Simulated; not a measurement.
Density of states of ScF3 (Pm-3m, a = 4.030 Å, b = 4.030 Å, c = 4.030 Å, α = 90.00°, β = 90.00°, γ = 90.00°), in states per eV and primitive cell, averaged over bins of 0.4 eV. All numbers below come from an electronic-structure code, DFT r2SCAN, scalar-relativistic, plane waves, PAW.

Cutoff 500 eV; k points 6×6×6 on the computed 4-atom cell (Γ-centred); Gaussian smearing, width 0.02 eV; no spin polarisation.

The cell is relaxed at this level. The states (both spins) are summed by tetrahedra on a 9×9×9 mesh at the self-consistent density. Energies are bin centres; the table starts no lower than −8 eV and ends at 6 eV, or lower where the solved bands end.

The gap is 6.98 eV at this level, with the zero inside it.

```tsv
E − E_F (eV)	total	F 2p	Sc 3d	Sc 4s	F 2s
-6.35	4.23	3.51	0.54	0.13	0.01
-5.95	3.01	2.59	0.32	0.04	0.01
-5.55	5.62	4.96	0.55	0.01	0.01
-5.15	7.98	7.34	0.49	0.01	0.01
-4.75	5.06	4.67	0.34	0.01	0.01
-4.35	6.04	5.82	0.17	0.01	0.01
-3.95	9.75	9.63	0.07	0.00	0.00
-3.55	3.31	3.30	0.00	0.00	0.00
-3.15	0.00	0.00	0.00	0.00	0.00
-2.75	0.00	0.00	0.00	0.00	0.00
-2.35	0.00	0.00	0.00	0.00	0.00
-1.95	0.00	0.00	0.00	0.00	0.00
-1.55	0.00	0.00	0.00	0.00	0.00
-1.15	0.00	0.00	0.00	0.00	0.00
-0.75	0.00	0.00	0.00	0.00	0.00
-0.35	0.00	0.00	0.00	0.00	0.00
0.05	0.00	0.00	0.00	0.00	0.00
0.45	0.00	0.00	0.00	0.00	0.00
0.85	0.00	0.00	0.00	0.00	0.00
1.25	0.00	0.00	0.00	0.00	0.00
1.65	0.00	0.00	0.00	0.00	0.00
2.05	0.00	0.00	0.00	0.00	0.00
2.45	0.00	0.00	0.00	0.00	0.00
2.85	0.00	0.00	0.00	0.00	0.00
3.25	0.00	0.00	0.00	0.00	0.00
3.65	2.04	0.04	1.98	0.00	0.00
4.05	4.15	0.26	3.84	0.01	0.00
4.45	6.09	0.60	5.32	0.01	0.00
4.85	2.72	0.38	2.20	0.00	0.00
5.25	1.06	0.02	0.84	0.05	0.09
5.65	2.10	0.09	1.58	0.16	0.18
```

The columns after the total are the main Löwdin projections on the occupied valence shells of the potentials; 2 others are left out. The rest of the total lies in those, in shells that are empty in the free atom, which aren't projected, and between the atoms.

Cost: 1 run of about 0.62 core-minutes, on Intel Xeon Platinum 8488C (Sapphire Rapids) (shared hosts).